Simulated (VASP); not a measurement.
Set up this calculation in VASP 6.6.1, as the native input.

* Task: single point
* Functional: PBE
* Potentials or basis: VASP PAW PBE potentials, release 64 (Sn_d, Pt)
* Cutoff: 520 eV
* k mesh: 9 × 9 × 9
* Occupations: methfessel-paxton, width 0.1428 eV
* Spin: no spin polarisation
* Dipole correction: no
* Further INCAR settings: ALGO = Fast; EDIFF = 1e-06; NBANDS = 26

The structure of Sn2Pt lies in POSCAR:

```
Sn2Pt
1.0
    0.0000000000      3.1946221300      3.1946221300
    3.1946221300      0.0000000000      3.1946221300
    3.1946221300      3.1946221300      0.0000000000
Sn Pt
2 1
Direct
    0.2500000000      0.2500000000      0.2500000000
    0.7500000000      0.7500000000      0.7500000000
    0.0000000000      0.0000000000      0.0000000000
```

The input as run:

INCAR

```
  PREC = Accurate
  ENCUT = 520
  EDIFF = 1E-6
  ISMEAR = 1
  SIGMA = 0.1428
  LREAL = F
  LASPH = T
  NELM = 100
  ALGO = Fast
  ISIF = 2
  LWAVE = F
  LCHARG = T
  GGA = PE
  LELF = T
  LVHAR = T
  NBANDS = 26
```

KPOINTS

```
Automatic mesh
0
Gamma
  9 9 9
```

Potentials or basis: VASP PAW PBE potentials, release 64 (Sn_d, Pt).

Launch:

```console
$ cat potpaw_PBE.64/Sn_d/POTCAR potpaw_PBE.64/Pt/POTCAR > POTCAR
$ mpirun -np 1 vasp_std > vasp.out
```

It gave:

```
Pressure               : 8.1 GPa
Band gap on the k mesh : none (metal or under the smearing width)
```

Run time: 44 s on 1 thread of Intel(R) Xeon(R) Platinum 8488C (Sapphire Rapids) (shared host), peak memory 0.23 GiB.
